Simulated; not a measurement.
TlBiSe2 (R-3m) from a database structure, relaxed with r2SCAN+rVV10. Space group R-3m (No. 166), trigonal; conventional cell a = 4.251 Å, c = 22.555 Å, 29.42 Å³ an atom. Tl is surrounded by 6 Se at 3.24 Å; Bi is surrounded by 6 Se at 2.96 Å; Se is surrounded by 3 Bi at 2.96 Å and 3 Tl at 3.24 Å.

```yaml
crystal:
  lattice:
    - [2.12553, 1.22718, 7.51847]
    - [-2.12553, 1.22718, 7.51847]
    - [0.00000, -2.45435, 7.51847]
  atoms:
    - { symbol: Tl, position: [0.50000, 0.50000, 0.50000] }
    - { symbol: Bi, position: [0.00000, 0.00000, 0.00000] }
    - { symbol: Se, position: [0.73979, 0.73979, 0.73979] }
    - { symbol: Se, position: [0.26021, 0.26021, 0.26021] }
```

3 runs of a PAW code on this cell differ in the functional (and in the settings that go with it). Levels are in eV from each run's valence top; v1 is the last filled band, c1 the first empty one.

Run A, mean stress -2.3 GPa (compression positive):
```tsv
point	v2	v1	c1	c2
Γ	-1.37	0.00	0.02	1.51
T	-1.48	-0.84	1.22	1.79
H₂	-1.57	-1.36	1.99	2.09
L	-2.14	-1.83	2.24	2.83
S₀	-1.78	-0.93	1.38	2.60
F	-1.41	-0.29	0.20	1.43
```

Run B, mean stress +1.0 GPa (compression positive):
```tsv
point	v2	v1	c1	c2
Γ	-1.58	0.00	0.36	1.70
T	-1.68	-0.80	1.40	1.98
H₂	-1.67	-1.42	2.31	2.38
L	-2.20	-2.02	2.52	3.15
S₀	-1.83	-1.05	1.70	2.92
F	-1.61	-0.29	0.56	1.69
```

Run C, mean stress +2.0 GPa (compression positive):
```tsv
point	v2	v1	c1	c2
Γ	-1.43	0.00	0.12	1.55
T	-1.53	-0.81	1.26	1.83
H₂	-1.58	-1.37	2.06	2.17
L	-2.14	-1.87	2.29	2.92
S₀	-1.77	-0.96	1.47	2.67
F	-1.46	-0.28	0.31	1.50
```

Task: Match the runs to LDA, PBE, r2SCAN.

Result: A is LDA, B is r2SCAN, C is PBE. In order of the gap: LDA 0.02, PBE 0.12, r2SCAN 0.36 eV.

Calculated for a static, non-magnetic cell.

Spin-orbit coupling is left out; in compounds of Pb, Bi, Tl or Hg it can lower a gap by up to about 1 eV, split its edges or invert the bands.

Gaps or overlaps of about a tenth of an eV are at the limit of these meshes: between the points read a gap can be smaller or closed.

Time and hardware: 5 timed runs behind this (inputs of 4 atoms) took 8.3 to 53 s of wall time each (median 19 s), on 2 threads of Arm Neoverse V1 or Arm Neoverse V2. Of these: LDA single point, 8.3 s; PBE band structure, 9.8 s; r2SCAN single point, 19 s; r2SCAN+rVV10 relaxation, 53 s. Launch command: `dft run input.yaml --threads 2 --pin off --max-ram 2211MiB --backend cpu --events-out ev --progress --plain --runs-dir out`. Each time covers all that its run computed. The hosts were shared, and the program was a development build.
